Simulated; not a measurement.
One relaxed cell of Si3Ru2 at several levels

A database entry relaxed whole under r2SCAN at zero pressure (P-4c2, No. 116):

```
Si Ru
1.0
     5.57050    0.00000    0.00000
     0.00000    5.57050    0.00000
     0.00000    0.00000    8.86374
Si Ru
12 8
Direct
  0.20372 0.35566 0.09301
  0.35566 0.79628 0.90699
  0.79628 0.64434 0.09301
  0.64434 0.20372 0.90699
  0.79628 0.35566 0.59301
  0.64434 0.79628 0.40699
  0.20372 0.64434 0.59301
  0.35566 0.20372 0.40699
  0.17136 0.17136 0.75000
  0.17136 0.82864 0.25000
  0.82864 0.82864 0.75000
  0.82864 0.17136 0.25000
  0.00000 0.50000 0.37246
  0.50000 0.00000 0.62754
  0.00000 0.50000 0.87246
  0.50000 0.00000 0.12754
  0.50000 0.50000 0.25000
  0.50000 0.50000 0.75000
  0.00000 0.00000 0.00000
  0.00000 0.00000 0.50000
```

Its volume is 13.75 Å³ an atom, +2.1 % against the entry's 13.47, a cell as deposited in COD (2002).

Single points on this cell with plane-wave PAW DFT (r2SCAN 500 eV, hybrids 420 eV; fermi-dirac occupations of width 0.020 eV; no moments): r2SCAN on a 6×6×4 Γ-centred mesh; HSE06 on a 4×4×2 Γ-centred mesh; PBE0 on a 4×4×2 Γ-centred mesh.

Task: What does each level give for gap and charges?

Result: The runs give:

```
 level  gap (eV), or kind  pressure (GPa)  Bader charge of Si (e)  Bader charge of Ru (e)
r2SCAN               0.52             0.0                   +0.64                   -0.96
 HSE06               0.87            -3.8                   +0.70                   -1.05
  PBE0               1.52            -4.0                   +0.70                   -1.04
```

Under r2SCAN the gap is 0.52 eV, over mesh and band path. HSE06 moves it by +0.35 eV and PBE0 by +1.00 eV; PBE0 keeps its exact exchange at long range, which widens the gap over HSE06's by 0.65 eV on their common mesh. The charge on Si goes from +0.64 to +0.70 e under HSE06.

Caveats: the relaxation kept the start's symmetry; HSE06 is read on its mesh and at the zone's corners, PBE0 on its mesh alone; hybrid pressures are good to a few tenths of a GPa; pressure is positive in compression.

Run times: 4 timed runs behind this (inputs of 20 atoms) took 66 s to 3.1 min of wall time each, on 6 threads of AMD EPYC 9R45 (Zen 5). Launch command: `dft run input.yaml --threads 6 --pin off --max-ram 14336MiB --backend cpu --events-out ev --progress --plain --runs-dir out`. The hosts were shared, so the times are rough. The program was a development build.
